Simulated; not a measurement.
Input file:

```yaml
crystal:
  lattice:
    - [4.49985249, 0.0, 0.0]
    - [0.0, 4.49985249, 0.0]
    - [0.0, 0.0, 6.32643334]
  atoms:
    - { symbol: Cd, position: [0.5, 0.0, 0.7676849] }
    - { symbol: Cd, position: [0.0, 0.5, 0.2323151] }
    - { symbol: Te, position: [0.0, 0.0, 0.5] }
    - { symbol: Se, position: [0.5, 0.5, 0.0] }
basis:
  ecutwfc: 500
kpoints:
  mp_grid: { grid: [6, 6, 4] }
hamiltonian:
  xc: r2scan
scf:
  occupations: { method: gaussian, width: 0.02 }
output:
  forces: true
  stress: true
  eigenvalues: true
relax:
  adjacent_minimum: "off"
  f_tol: 0.005
  max_steps: 80
  cell: { stress_tol: 0.05 }
```

Launched with
```bash
dft run input.yaml --threads 1 --pin off --max-ram 2560MiB --backend cpu --events-out ev --progress --plain --runs-dir out
```

Level of theory: DFT r2SCAN, scalar-relativistic, plane waves, PAW.

Part of what the program printed, abridged (final results; tables in files aren't shown):

```
SCF 4 converged in 5 iterations: F = -29011.913992 eV  dr2 = 1.98e-12
SCF converged after 5 iterations
Free energy (F): -29011.913992 eV
Harris-Foulkes:  -29011.913992 eV  (|F-HF|=7.28e-12)
Internal energy: -29011.913992 eV  (E = F + TS)
E sigma→0 (E₀):  -29011.913992 eV
Fermi energy:    7.322223 eV
--- Per-component energies (eV) ---
  E_band       = -1779.612385
  E_kinetic    = 1309.272599
  E_local      = -11982.851609  (includes V_loc(G=0)·N_el)
  E_nonlocal   = -836.194331
  E_hartree    = 5850.294061
  E_xc         = -549.696428
  E_vxc        = -708.708521  (∫ρ·V_xc dr)
  E_paw        = -14824.546391  (= ΣΔE_a)
  E_vpaw       = -1308.460172  (= ΣTr[D̂ρ^β])
  E_aug_tail   = -0.000236  (compensation charges beyond the density's cutoff)
  E_vtau       = 46.741767  (kinetic-family band-sum trace: ∫τ·v_τ [+ j·A + Jᵃ·Aᵃ] dr)
  E_ewald      = -7975.582199
  E_core_change = -2.609456  (= ΣΔE_core)
  E_smearing   =  0.000000  (= −TS)
--- Forces (eV/Å), atoms counted from 1 ---
  atom   1  Cd     0.00000000     0.00000000    -0.00014600
  atom   2  Cd     0.00000000     0.00000000     0.00014600
  atom   3  Te     0.00000000     0.00000000     0.00000000
  atom   4  Se     0.00000000     0.00000000     0.00000000
--- Stress (GPa, compression-positive) ---
       -0.001243       0.000000       0.000000
        0.000000      -0.001243       0.000000
        0.000000       0.000000       0.000016
  P = ⅓ Tr σ = -0.0008 GPa (-0.008 kbar)
--- Band table (eV; the first three rows and the last of 30) ---
  k-point 0: bands = ["-97.8457", "-97.8457", "-58.0148", "-58.0148", "-58.0039", "-58.0037", "-57.9863", "-57.9863", "-40.7414", "-40.7370", "-40.7242", "-40.7242", "-40.7151", "-29.6861", "-29.6861", "-29.6807", "-29.6687", "-29.6578", "-5.9817", "-4.1370", "-1.5245", "-1.5245", "-1.5175", "-1.3481", "-1.3251", "-1.3251", "-1.2259", "-1.2223", "-1.1774", "-0.7854", "2.7505", "4.9220", "4.9220", "6.7800", "6.8596", "6.8596", "7.7846", "10.1285", "10.2875", "12.5379", "12.5504", "12.5504", "15.6301", "16.2038"]
  k-point 1: bands = ["-97.8457", "-97.8457", "-58.0148", "-58.0148", "-58.0039", "-58.0038", "-57.9863", "-57.9863", "-40.7414", "-40.7370", "-40.7242", "-40.7242", "-40.7151", "-29.6861", "-29.6861", "-29.6807", "-29.6687", "-29.6578", "-5.9671", "-4.1459", "-1.4994", "-1.4994", "-1.4705", "-1.3560", "-1.3560", "-1.3388", "-1.2332", "-1.2176", "-1.1822", "-0.9582", "3.2004", "5.1059", "5.1059", "5.6476", "6.5566", "6.5566", "8.9970", "10.3183", "10.4718", "11.8350", "13.0458", "13.0458", "15.2699", "15.6424"]
  k-point 2: bands = ["-97.8457", "-97.8457", "-58.0148", "-58.0148", "-58.0039", "-58.0038", "-57.9863", "-57.9863", "-40.7414", "-40.7370", "-40.7242", "-40.7242", "-40.7151", "-29.6861", "-29.6861", "-29.6807", "-29.6687", "-29.6578", "-5.9521", "-4.1552", "-1.4503", "-1.4503", "-1.4110", "-1.4110", "-1.3582", "-1.3485", "-1.2275", "-1.2109", "-1.1889", "-1.1771", "4.0936", "4.4831", "5.3984", "5.3984", "6.1555", "6.1555", "10.1945", "10.3061", "10.8059", "11.0881", "13.9765", "13.9765", "14.3948", "14.6054"]
  k-point 29: bands = ["-97.8457", "-97.8457", "-58.0149", "-58.0149", "-58.0038", "-58.0038", "-57.9864", "-57.9863", "-40.7413", "-40.7370", "-40.7243", "-40.7243", "-40.7151", "-29.6864", "-29.6864", "-29.6801", "-29.6674", "-29.6581", "-5.7510", "-3.8848", "-1.4167", "-1.3759", "-1.3759", "-1.3243", "-1.2490", "-1.2490", "-1.2187", "-1.2187", "-0.8193", "-0.5845", "2.8323", "2.8323", "4.5900", "4.5946", "4.5946", "4.7760", "11.6578", "11.6578", "11.8076", "12.2534", "13.2636", "13.3821", "14.3010", "14.3010"]
--- Relaxed structure (3 steps of the walk, 3 accepted, 1 SCFs on fresh bases) ---
  F+E_penalty+E_count = -29011.91399172 eV   max|allowed force component| = 1.460e-4 eV/Å   (the final SCF, on the basis selected at the relaxed cell)
  cell:  # Å, volume = 127.7953 Å³
    - [4.49607938, 0.0, 0.0]
    - [0.0, 4.49607938, 0.0]
    - [0.0, 0.0, 6.32188894]
  atoms:
    - { symbol: Cd, position: [0.5, 0.0, 0.76784622] }
    - { symbol: Cd, position: [0.0, 0.5, 0.23215377] }
    - { symbol: Te, position: [0.0, 0.0, 0.49999999] }
    - { symbol: Se, position: [0.5, 0.5, 0.0] }
```

The relaxation met its thresholds.

The run took 5.2 min on 1 thread of Arm Neoverse N1, with other jobs on the host, peak memory 0.75 GiB.